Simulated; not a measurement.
A crystal of composition HBr at more than one level of theory

Plane-wave PAW calculations, scalar-relativistic unless spin-orbit coupling is named; Γ-centred meshes, relaxations with the symmetry kept. Pressure is positive in compression. No spin polarisation at the first level.

Plane waves to 420 eV, a k mesh through Γ of 6×6×4 on the computed 4-atom cell and Gaussian smearing (0.02 eV); no spin polarisation.

Structure relaxed with PBE+D3(BJ):

Space group Cmc2_1 (No. 36). a = 6.393 Å, b = 5.270 Å, c = 5.341 Å, α = 90.00°, β = 90.00°, γ = 90.00°
```
atom site symmetry x y z
   H    4a m..  0.5000  0.4490  0.8125
  Br    4a m..  0.5000  0.2523  0.0085
```

Task: What changes with r2SCAN+D3(BJ) (relaxed anew)?

Result:
| level | cell | cutoff (eV) | k mesh | primitive cell | V (Å³/atom) | P (GPa; residual where relaxed) | gap on mesh (eV) |
| --- | --- | --- | --- | --- | --- | --- | --- |
| PBE+D3(BJ) | relaxed | 420 | 6×6×4 | a = 4.14 Å, b = 4.14 Å, c = 5.34 Å, α = 90.00°, β = 90.00°, γ = 79.00° | 22.5 | 0.00 | 4.72 |
| r2SCAN+D3(BJ) | relaxed | 500 | 6×6×4 | a = 4.08 Å, b = 4.08 Å, c = 5.42 Å, α = 90.00°, β = 90.00°, γ = 80.51° | 22.2 | 0.00 | 5.27 |

The D3 damping used with r2SCAN was fitted together with a three-body term that is left out here.

Cost: 2 runs of about 2.8 core-minutes in all, on Arm Neoverse V1 (shared hosts).